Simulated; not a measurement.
Method: DFT PBE, scalar-relativistic, plane waves, PAW.

Plane waves to 420 eV, a k mesh through Γ of 12×12×8 on the computed 3-atom cell and Gaussian smearing (0.10 eV); no spin polarisation.

```xyz
3
Lattice="4.1198 0.0000 0.0000 -2.0599 3.5678 0.0000 0.0000 0.0000 4.9461" Properties=species:S:1:pos:R:3 pbc="T T T"
Ba    0.0000    0.0000    0.0741
Si    0.0000    2.3785    2.1228
Si    2.0599    1.1893    2.7492
```

(1) Is this geometry at equilibrium? Which atom feels the largest force?

(2) Give all forces and the stress.

## Answers

(1) It isn't. Atom 1 (Ba) feels (0.00, 0.00, -0.60) eV/Å, 0.604 eV/Å in size.

(2)
| atom | Fx | Fy | Fz |
| --- | --- | --- | --- |
| Ba1 | 0.000 | 0.000 | -0.604 |
| Si2 | 0.000 | 0.000 | 0.516 |
| Si3 | 0.000 | 0.000 | 0.088 |
Stress (GPa, compression positive):
```
1.07 0.00 0.00
0.00 1.07 0.00
0.00 0.00 6.15
```

Run time: the PBE single point behind this (3 atoms in its input) took 16 s of wall time on one thread (processor not recorded). The program was a development build.
